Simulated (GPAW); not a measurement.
# Na3N (P6/mmm) in GPAW: reference runs, part 2 of 2

GPAW 26.7.0. Earlier steps stand in the parts before.

## Step 4: Single point, PBE (atoms moved at random, drawn with an rms of 0.05 Å)

run.py

```python
from ase.dft.bandgap import bandgap
from ase.io import read, write
from ase.units import GPa
from gpaw import GPAW, PW

atoms = read('Na3N.xyz')

calc = GPAW(mode=PW(800),
            xc='PBE',
            kpts={'size': (7, 7, 6), 'gamma': True},
            occupations={'name': 'fermi-dirac', 'width': 0.05},
            nbands=25,
            convergence={'density': 1e-05, 'energy': 1e-05},
            maxiter=150,
            txt='gpaw.txt')
atoms.calc = calc
energy = atoms.get_potential_energy()
forces = atoms.get_forces()
stress = atoms.get_stress()
calc.write('gs.gpw')
write('result.traj', atoms)
print(f'Energy: {energy:.6f} eV')
print('Forces (eV/A):')
print(forces.round(4))
print('Stress (GPa):', (stress / GPa).round(3))
print('Fermi level:', round(calc.get_fermi_level(), 4), 'eV')
print(f'Gap: {bandgap(calc)[0]:.4f} eV, direct: {bandgap(calc, direct=True)[0]:.4f} eV')
```

Na3N.xyz

```xyz
4
Lattice="4.4849522742 0.0000000000 0.0000000000 -2.2424761371 3.8840826042 0.0000000000 0.0000000000 0.0000000000 4.7592360000" Properties=species:S:1:pos:R:3 pbc="T T T"
Na     0.0423020699      0.0278799449      2.4010535989
Na     2.2164611714      1.2974739099      0.0146060953
Na    -0.0052765464      2.5837267051     -0.0018561020
N      0.0248331807      0.0309095294      0.0374789835
```

Potentials or basis: GPAW PAW data sets (gpaw-data 1.2.1), pw.

Started as:

```console
$ OMP_NUM_THREADS=1 python run.py
```

gpaw.txt:

```text
__  _  _
 | _ |_)|_||  |
 |__||  | ||/\| - 26.7.0

Input parameters:
  mode=PW(ecut=800.0),
  convergence={'density': 1e-05, 'energy': 1e-05},
  kpts=MonkhorstPack(size=(7, 7, 6), gamma=True),
  maxiter=150,
  nbands=25,
  occupations=Occupations(name='fermi-dirac', width=0.05),
  xc=XC(name='PBE')

Diagonalizing LCAO Hamiltonian
Converting LCAO to pw mode

       Na

         Na  Na
       N

Atoms  # Å, Bohr magnetons
|   | symbol |         x |        y |         z |    initial magnetic moments |
|---|--------|-----------|----------|-----------|-----------------------------|
| 0 |     Na |  0.042302 | 0.027880 |  2.401054 | ( 0.0000,  0.0000,  0.0000) |
| 1 |     Na |  2.216461 | 1.297474 |  0.014606 | ( 0.0000,  0.0000,  0.0000) |
| 2 |     Na | -0.005277 | 2.583727 | -0.001856 | ( 0.0000,  0.0000,  0.0000) |
| 3 |      N |  0.024833 | 0.030910 |  0.037479 | ( 0.0000,  0.0000,  0.0000) |

Unit cell  # Å
| periodic |         x |        y |        z |  lengths |     angles |
|----------|-----------|----------|----------|----------|------------|
|      yes |  4.484952 | 0.000000 | 0.000000 | 4.484952 |  90.000000 |
|      yes | -2.242476 | 3.884083 | 0.000000 | 4.484952 |  90.000000 |
|      yes |  0.000000 | 0.000000 | 4.759236 | 4.759236 | 120.000000 |

Number of symmetries: 1
Symmetry operations  # r_c * U_cc + t_c -> r_c
|   | kind |            matrix            |
|---|------|------------------------------|
| 0 |  E   |  1, 0, 0,  0, 1, 0,  0, 0, 1 |

BZ-sampling:
  Number of BZ points: 294
  Number of IBZ points: 148

  Monkhorst-Pack size: [7, 7, 6]
  Monkhorst-Pack shift: [0.0, 0.0, 0.08333333333333333]

K-points  # in reciprocal-cell coordinates
|     |                                coordinates |     weight |
|-----|--------------------------------------------|------------|
|   0 | (  0.00000000,   0.00000000,   0.00000000) | 0.00340136 |
|   1 | (  0.00000000,   0.00000000,   0.16666667) | 0.00680272 |
|   2 | (  0.00000000,   0.00000000,   0.33333333) | 0.00680272 |
|   3 | (  0.00000000,   0.00000000,   0.50000000) | 0.00340136 |
|   4 | (  0.00000000,   0.14285714,  -0.33333333) | 0.00680272 |
|   5 | (  0.00000000,   0.14285714,  -0.16666667) | 0.00680272 |
|   6 | (  0.00000000,   0.14285714,   0.00000000) | 0.00680272 |
|   7 | (  0.00000000,   0.14285714,   0.16666667) | 0.00680272 |
|   8 | (  0.00000000,   0.14285714,   0.33333333) | 0.00680272 |
|   9 | (  0.00000000,   0.14285714,   0.50000000) | 0.00680272 |
| ... |                                            |            |
| 147 | (  0.42857143,   0.42857143,   0.50000000) | 0.00680272 |

Plane wave coefficients: 4290
Cutoff: 800.0 eV

Spin-components: 1 (collinear spins)
Bands:           25
Projectors:      20
Spin-degeneracy: 2
Datatype:        complex128

Parallelization:
  kpt:    1
  domain: 1
  band:   1

Density:
  Valence electrons: 26.0
  Components: 1
  Grid points: [30 30 32]
  Charge: 0.0  # |e|

Potential:
  Grid points: [30 30 32]

species:
  Na:
    name:    Sodium
    Z:       11.0
    valence: 7
    core:    4
    charge:  0.0  # [|e|]
    compensation charges:
      type: gauss
      rc: 0.37  # [Å]
      lmax: 2
    cutoffs:
      filter: 2.17  # [Å]
      core: 2.59  # [Å]
    projectors
    | kind |    occ | energy [eV] | rcut [Å] |
    |------|--------|-------------|----------|
    |   3s |  1.000 |      -2.744 |    1.201 |
    |   2p |  6.000 |     -28.672 |    1.217 |
    |   3p |  0.000 |      -0.743 |    1.217 |
    |    s |        |      24.468 |    1.201 |
    |    d |        |       0.000 |    1.238 |

    Using partial waves for Na as LCAO basis

  N:
    name:    Nitrogen
    Z:       7.0
    valence: 5
    core:    2
    charge:  0.0  # [|e|]
    compensation charges:
      type: gauss
      rc: 0.18  # [Å]
      lmax: 2
    cutoffs:
      filter: 1.11  # [Å]
      core: 0.96  # [Å]
    projectors
    | kind |    occ | energy [eV] | rcut [Å] |
    |------|--------|-------------|----------|
    |   2s |  2.000 |     -18.583 |    0.603 |
    |   2p |  3.000 |      -7.089 |    0.529 |
    |    s |        |       8.629 |    0.603 |
    |    p |        |      20.123 |    0.529 |
    |    d |        |       0.000 |    0.577 |

    Using partial waves for N as LCAO basis

Reference energy: -14737.552997  # eV

eigensolver:
  PPCG
  Converge bands: occupied
  niter=2

density mixing:
  MSR1-Mixer
  Pratt-step length: 0.05
  Maximum mixing coefficient: 0.75
  Old densities: 10
  SVD Regularization: 0.005
  Good broyden scale: 1.0
  Trust region scale: 1.0
  Backstep threshold: 4.0
  History deletion threshold: 6.0
  Fourier metric: weight=20.0, sigma=0.015

occupation numbers:
  Fermi-Dirac:
    width: 0.0500  # eV

poisson solver:
  ecut: 6400.0  # eV

xc functional:
  name: PBE with 2 nearest neighbor stencil

convergence criteria:
- Maximum integral of absolute [dens]ity change: 1e-05 electrons / valence electron
- Maximum [total energy] change in last 3 cyles: 1e-05 eV / valence electron
- Maximum integral of absolute [eigenst]ate change: 4e-08 eV^2 / valence electron
maximum number of iterations: 150

SCF iterations
|iter     | |      energy | eigst |  dens |
|---------|-|-------------|-------|-------|
|iter:   1| |  -14.345138 | -0.40 |       |
|iter:   2| |  -13.215672 | -2.18 | -0.90 |
|iter:   3| |  -11.464720 | -1.55 | -0.97 |
|iter:   4| |  -11.348582 | -2.39 | -1.48 |
|iter:   5| |  -11.306709 | -2.82 | -1.60 |
|iter:   6| |  -11.298566 | -4.07 | -2.10 |
|iter:   7| |  -11.298643 | -5.09 | -2.73 |
|iter:   8| |  -11.298567c| -6.06 | -3.02 |
|iter:   9| |  -11.298567c| -7.89c| -4.35 |
|iter:  10| |  -11.298567c| -7.82c| -4.76 |
|iter:  11| |  -11.298567c| -8.70c| -5.42c|

Converged in 11 steps
Energy contributions relative to reference atoms: (reference = -14737.552997)

Energy contributions:
  Kinetic:          13.462206
  Coulomb:         -10.692938
  Zero:             -0.017701
  External:          0.000000
  Xc:              -14.048519
  Entropy:          -0.003229
  Spinorbit:         0.000000
  ----------------------------
  Free energy:     -11.300181
  Extrapolated:    -11.298567

dipole moment: (-7.114889, -12.656454, -10.961093)  # |e|*Ang

Fermi level: 0.864
Eigenvalues  # (at kpt = [0.000, 0.000, 0.000])
| band index |      eig [eV] | occ [0-2] |
|------------|---------------|-----------|
|          0 |       -23.006 |     2.000 |
|        ... |               |           |
|          6 |       -22.393 |     2.000 |
|          7 |       -22.392 |     2.000 |
|          8 |       -22.175 |     2.000 |
|          9 |       -10.341 |     2.000 |
|         10 |        -0.053 |     2.000 |
|         11 |         0.416 |     2.000 |
[... 8 lines left out ...]
|         20 |        10.516 |     0.000 |
|         21 |        12.331 |     0.000 |
|        ... |               |           |
|         24 |        12.727 |     0.000 |

No gap
No difference between direct/indirect transitions

Forces  # eV/Ang
|        x |        y |        z |
|----------|----------|----------|
| -0.05137 | -0.02236 |  0.03137 |  # Na   0
|  0.12254 |  0.01992 |  0.04682 |  # Na   1
| -0.00602 |  0.06402 |  0.04020 |  # Na   2
| -0.06527 | -0.06172 | -0.11905 |  # N    3

Stress tensor  # eV/Ang^3
|         x |        y |         z |
|-----------|----------|-----------|
|  0.001115 | 0.000724 | -0.000020 |
|  0.000724 | 0.001844 |  0.000018 |
| -0.000020 | 0.000018 |  0.000982 |

# Writing to gs.gpw (mode='')
```

stdout:

```text
Energy: -11.298567 eV
Forces (eV/A):
[[-0.0514 -0.0224  0.0314]
 [ 0.1225  0.0199  0.0468]
 [-0.006   0.064   0.0402]
 [-0.0653 -0.0617 -0.1191]]
Stress (GPa): [ 0.179  0.295  0.157  0.003 -0.003  0.116]
Fermi level: 0.8644 eV
Gap: 0.0000 eV, direct: 0.0000 eV
```

Wall time 4.8 min (1 thread of Arm Neoverse V1, shared host); peak memory 0.57 GiB.

What came out:

| Item | Value |
| --- | --- |
| Free energy | -11.3002 eV |
| Pressure | -0.2 GPa |
| Largest force | 0.149 eV/Å |
| Band gap on the k mesh | none (metal or under the smearing width) |

Forces on the atoms (eV/Å):
```
Na  -0.051 -0.022  0.031
Na   0.123  0.020  0.047
Na  -0.006  0.064  0.040
N   -0.065 -0.062 -0.119
```

## Step 5: The runs side by side

```tsv
task	cell	gap on the mesh (eV)	pressure (GPa)
single point	as given	none	-0.2
equation of state	as given	-	-
single point	atoms moved at random, drawn with an rms of 0.05 Å	none	-0.2
```

Alike in all rows: level PBE; potentials or basis GPAW PAW data sets (gpaw-data 1.2.1), pw; no spin polarisation; k mesh 7 × 7 × 6; cutoff (eV) 800; smearing fermi-dirac 0.05 eV.

Absolute energies hang on the potentials; compare differences alone.
